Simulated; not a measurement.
What moves the field gradients of H₂SO₄?

Cell of run 1: a Materials Project structure (computed, not necessarily an observed phase).

Space group Cc (No. 9); a = 9.0245, b = 4.7733, c = 8.2190 Å, β = 112.69°.

```csv
site,Wyckoff,site symmetry,x,y,z
H1,4a,1,0.4542,0.9379,0.3952
H3,4a,1,0.7777,0.9413,0.0829
S,4a,1,0.5082,0.5936,0.2529
O7,4a,1,0.4837,0.7871,0.1116
O8,4a,1,0.5098,0.7555,0.4218
O11,4a,1,0.8543,0.8970,0.2027
O12,4a,1,0.1450,0.9120,0.3196
```

One atom of each set is listed; the run and its k-mesh use a cell of 14 atoms with edges of 5.10, 5.10, 8.22 Å.

All runs are DFT with the program (plane waves and PAW, scalar-relativistic unless spin–orbit coupling is named, Γ-centred meshes, Fermi–Dirac smearing where given) in this cell.

Run 1: PBE, gradients read without the response of the cores, atoms as given; 420 eV, 5×5×3 k-points, smearing 0.02 eV.
Run 2: r2SCAN, gradients read without the response of the cores, atoms as given; 500 eV, 5×5×3 k-points, smearing 0.02 eV.
Run 3: PBE, gradients read without the response of the cores, atoms as given; 550 eV, 5×5×3 k-points, smearing 0.02 eV.

(1) What does each run give, and what moves the gradients most?

Answers

(1) 

| run | S V_zz (η) | O7 V_zz (η) | O8 V_zz (η) | O11 V_zz (η) | O12 V_zz (η) |
| --- | --- | --- | --- | --- | --- |
| 1 | -6.98 (0.35) | 12.60 (0.01) | 15.94 (0.82) | 16.13 (0.96) | 12.88 (0.14) |
| 2 | -7.45 (0.36) | 13.06 (0.01) | 16.38 (0.83) | 16.58 (0.96) | 13.38 (0.13) |
| 3 | -6.99 (0.36) | 12.62 (0.01) | 15.97 (0.82) | 16.15 (0.96) | 12.89 (0.14) |

V_zz in 10²¹ V/m²; 5 of the 7 sets of like atoms are followed. Against run 1, the gradient tensors on these sites move by at most 0.52 in run 2 (O12), 0.03 in run 3 (O11). Taken one at a time, the functional (r2SCAN with its higher cutoff) moves the tensors on these sites by up to 0.52 (largest principal value of the change, on O12), the cutoff by 0.03 (O11).

In runs 1, 2, 3 the atoms aren't at the calculated equilibrium (largest force 0.45, 0.67, 0.45 eV/Å).

Run times: 3 timed runs behind this (inputs of 14 atoms) needed 20 to 41 s of wall time each, on one thread of Intel Xeon Platinum 8259CL (Skylake/Cascade Lake). Launch command: `dft run input.yaml --threads 1 --pin off --max-ram 3072MiB --backend cpu --events-out ev --progress --plain --runs-dir out`. The hosts were shared, and the program was a development build.
